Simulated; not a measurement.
Runs of the program on NbRh. The structure is tetragonal, space group P4/mmm (No. 123). Conventional cell: a = 2.842 Å, b = 2.842 Å, c = 3.809 Å, α = 90.00°, β = 90.00°, γ = 90.00°. Rh (site symmetry 4/mmm) is surrounded by 8 Nb at 2.77 Å and 4 Rh at 2.84 Å. Nb (site symmetry 4/mmm) is surrounded by 8 Rh at 2.77 Å and 4 Nb at 2.84 Å.

```tsv
task	level	spin	cell	cutoff (eV)	points for each segment of the path	gap on the mesh (eV)	pressure (GPa)	relaxed volume (Å³/atom)
relaxation of cell and atoms	PBEsol	off	relaxed	420	-	none	0.0	15.30
relaxation of cell and atoms	revPBE	off	relaxed	420	-	none	0.0	(a)
relaxation of cell and atoms	BLYP	off	relaxed	420	-	none	0.0	16.55
relaxation of cell and atoms	LDA	off	relaxed	420	-	none	0.0	14.99
relaxation of cell and atoms	r2SCAN	off	relaxed	500	-	none	0.0	15.60
band structure	PBEsol	SOC, no magnetisation	as given	420	14	none	-1.0	-
relaxation of cell and atoms	RPBE	off	relaxed	420	-	none	0.0	(b)
band structure	PBEsol	off	as given	420	14	none	-1.0	-
```

Alike in all rows: potentials or basis built-in PAW; k mesh 9 × 9 × 7; smearing fermi-dirac 0.05 eV.

Q: Fill in the values left out.

A: (a) 16.04; (b) 16.11.

Caveats: the PAW data sets come from PBE, with cores solved anew for the run's functional, which leaves a small shift of forces and pressure; the plane-wave basis is chosen anew once the cell has moved, so the energies of steps on either side of that aren't comparable (some runs).

A k mesh can miss the band edges, and rows without SOC leave out spin-orbit coupling on Nb, Rh.

A gap of «none» marks a metal or a gap under the smearing width.

Runs at the PBE level aren't shown here.

Cost: 8 timed runs behind this (inputs of 2 atoms) took 2.7 to 17 s of wall time each (median 6.7 s), on 2 threads of Arm Neoverse V2. Among them: PBEsol band structure, 2.7 s; revPBE cell relaxation, 5.7 s; LDA cell relaxation, 6.4 s; PBEsol cell relaxation, 7 s; PBEsol band structure with spin-orbit coupling, 17 s; r2SCAN cell relaxation, 17 s. Each time covers all that its run computed. The hosts were shared, and the program was a development build.
